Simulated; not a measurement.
A plane-wave DFT run (scalar-relativistic PAW potentials unless the input names others): input and command.

```yaml
crystal:
  lattice:
    - [-4.15127e-05, 2.2739430819, 2.2739302215]
    - [2.2739726097, -6.35442e-05, 2.2739522531]
    - [2.2738402964, 2.2738328002, 6.87691e-05]
  atoms:
    - { symbol: Hf, position: [1.47729e-05, 1.43181e-05, -4.47181e-05] }
    - { symbol: "N", position: [0.4999852271, 0.4999856819, 0.5000447181] }
basis:
  ecutwfc: 420
kpoints:
  mp_grid: { grid: [12, 12, 12] }
hamiltonian:
  xc: pbe
scf:
  occupations: { method: fermi_dirac, width: 0.3 }
  n_extra_bands: 0
  max_iter: 100
output:
  forces: true
  eigenvalues: true
  stress: true
```

```bash
dft run input.yaml --threads 2 --pin off --max-ram 5120MiB --backend cpu --events-out ev --progress --plain --runs-dir out
```

Problem. What will the program do with this input?

Solution. The program refuses it, because of too few bands (scf.n_extra_bands: not typed → 0). Also changed, but not at fault: scf.occupations: {"method": "gaussian", "width": 0.15} → {"method": "fermi_dirac", "width": 0.3}. With the sound run's settings it is accepted.

Abridged log:
```
Error: inconsistent input (scf.n_extra_bands, scf.occupations.method): n_bands = 16 leaves no empty band above the 16 bands per channel that the deck's 31 electrons occupy, and the occupations search for the Fermi level (a smearing at a finite width, or tetrahedra): a level found among occupied bands alone can fill a metal as an insulator; raise scf.n_extra_bands until at least 17 bands are solved (omitted, it auto-derives to 21) (see scf.n_extra_bands in the input reference)
```